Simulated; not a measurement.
## Ti3Al5 (P4/mmm), random displacements

Computed with DFT r2SCAN, scalar-relativistic, plane waves, PAW. Cutoff 500 eV, Γ-centred 10×10×6 k-points, Gaussian smearing of 0.15 eV. No spin polarisation. Energies are free energies at this smearing, counted from the undisturbed cell; pressure is positive in compression.

Reference structure (relaxed at this level; it needn't be the usual structure):

```xyz
8
Lattice="3.8983 0.0000 0.0000 0.0000 3.8983 0.0000 0.0000 0.0000 8.3249" Properties=species:S:1:pos:R:3 pbc="T T T"
Ti    0.0000    0.0000    4.1625
Ti    1.9491    1.9491    0.0000
Ti    1.9491    1.9491    4.1625
Al    0.0000    1.9491    2.0923
Al    0.0000    1.9491    6.2326
Al    1.9491    0.0000    2.0923
Al    1.9491    0.0000    6.2326
Al    0.0000    0.0000    0.0000
```

The atoms are displaced (Å, in the unstrained cell):

```csv
atom,ux,uy,uz
Ti1,-0.215,0.233,0.213
Ti2,-0.044,0.303,0.089
Ti3,0.063,0.211,-0.181
Al4,-0.116,-0.410,0.078
Al5,0.142,-0.024,-0.235
Al6,0.062,-0.424,-0.242
Al7,-0.075,-0.103,0.449
Al8,0.182,0.215,-0.171
```

Strain (Voigt, engineering shear): (0.0768, 0.0000, -0.0802, 0.0915, -0.0264, 0.0264).

**Question.** What are the energy change, the stress and the forces?

**Answer.** ΔE = 947.4 meV/atom; stress (xx, yy, zz, yz, xz, xy; compression positive) (-1.26, 22.64, 36.19, -12.92, -0.07, -2.85) GPa.
```csv
atom,Fx (eV/Å),Fy,Fz
Ti1,1.04,-2.98,0.52
Ti2,0.52,-8.77,-0.04
Ti3,-1.48,-2.74,3.09
Al4,1.10,2.57,-2.12
Al5,-0.25,1.68,1.87
Al6,0.14,6.63,2.15
Al7,1.58,4.27,-6.75
Al8,-2.66,-0.66,1.28
```

Cost: 1 run of about 1.9 core-minutes, on Intel Xeon 6975P-C (Granite Rapids) (shared hosts).